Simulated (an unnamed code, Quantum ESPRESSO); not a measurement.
This is a calculation of NiPt for the unnamed code. The cell comes from a database or a generator and needn't be the stable form of this composition.

Contents of input.yaml:

```yaml
crystal:
  lattice:
    - [2.7099397941, 0.0, 0.0]
    - [0.0, 2.7099397941, 0.0]
    - [0.0, 0.0, 3.57832]
  atoms:
    - { symbol: Pt, position: [0.0, 0.0, 0.0] }
    - { symbol: Ni, position: [0.5, 0.5, 0.5], spin: 1.0 }
kpoints:
  mp_grid: { grid: [10, 10, 8] }
scf:
  occupations: { method: fermi_dirac, width: 0.05 }
hamiltonian:
  xc: pbesol
  pseudopotentials: { kind: all_electron, lapw: { basis_error: 0.001 } }
magnetization:
  spin_polarized: true
output:
  forces: true
  stress: true
  eigenvalues: true
```

Potentials or basis: all-electron LAPW, scalar-relativistic.

The run is started by

```console
$ dft run input.yaml --threads 2 --pin off --max-ram 6144MiB --backend cpu --events-out ev --progress --plain --runs-dir out
```

Problem. Set up the same calculation for Quantum ESPRESSO 7.5 (ASE script). Potentials or basis there: GBRV 1.5 PBEsol, cutoff 612 eV.

Solution. As run (cutoffs and basis follow the program's own potentials, and thresholds, step limits or extra output files can differ):

The input run.py:

```python
import numpy as np
from ase.calculators.espresso import Espresso, EspressoProfile
from ase.io import read

atoms = read('NiPt.cif')
atoms.set_initial_magnetic_moments([0.0, 1.0])

input_data = {
    'control': {'calculation': 'scf', 'prefix': 'pwscf', 'outdir': './tmp', 'tprnfor': True, 'tstress': True, 'disk_io': 'nowf'},
    'system': {'ecutwfc': 45.0, 'ecutrho': 360.0, 'nbnd': 28, 'occupations': 'smearing', 'smearing': 'fd', 'degauss': 0.00367493, 'nspin': 2},
    'electrons': {'conv_thr': 4e-10, 'electron_maxstep': 120, 'mixing_beta': 0.3},
}
pseudopotentials = {'Ni': 'ni_pbesol_v1.4.uspp.F.UPF', 'Pt': 'pt_pbesol_v1.4.uspp.F.UPF'}
profile = EspressoProfile(command='mpirun -n 2 pw.x -nk 2', pseudo_dir='pseudo')
dft = Espresso(profile=profile, input_data=input_data, pseudopotentials=pseudopotentials, kpts=(10, 10, 8), koffset=(0, 0, 0))
atoms.calc = dft

print(f'energy {atoms.get_potential_energy():.8f} eV')
print('forces (eV/A)')
print(np.round(atoms.get_forces(), 6))
print('stress (eV/A^3, Voigt)')
print(np.round(atoms.get_stress(), 8))
print(f'Fermi level {dft.get_fermi_level():.4f} eV')
```

NiPt.cif

```cif
data_NiPt
_cell_length_a 2.70993979
_cell_length_b 2.70993979
_cell_length_c 3.57832000
_cell_angle_alpha 90.00000000
_cell_angle_beta 90.00000000
_cell_angle_gamma 90.00000000
_space_group_name_H-M_alt 'P1'
_space_group_name_Hall 'P 1'
_space_group_IT_number 1
loop_
_space_group_symop_operation_xyz
'x,y,z'
loop_
_atom_site_label
_atom_site_type_symbol
_atom_site_symmetry_multiplicity
_atom_site_Wyckoff_symbol
_atom_site_fract_x
_atom_site_fract_y
_atom_site_fract_z
_atom_site_occupancy
Pt1 Pt 1 a 0.0000000000 0.0000000000 0.0000000000 1
Ni1 Ni 1 a 0.5000000000 0.5000000000 0.5000000000 1
```

Potentials or basis: GBRV 1.5 PBEsol.

Launch:

```sh
$ OMP_NUM_THREADS=1 python run.py
```

Both were run:

|  | unnamed code | Quantum ESPRESSO |
| --- | --- | --- |
| Pressure | -5.4 GPa | -5.9 GPa |
| Net moment | 1.10 μB per cell | 1.13 μB per cell |
| Absolute moment | 1.18 μB per cell | 1.22 μB per cell |

Where the unnamed code's input types no cutoff or centring, it takes its own default and a Γ-centred mesh.

The magnetic state is the one that the start led to; the real crystal's order can differ.

Pressure is positive in compression.

Wall times with 2 atoms in the input: PBEsol single point in the unnamed code, 72 s on 2 threads of Intel Xeon Platinum 8259CL (Skylake/Cascade Lake). The times give a sense of scale. The hosts were shared, so the times are rough. The unnamed code was a development build.
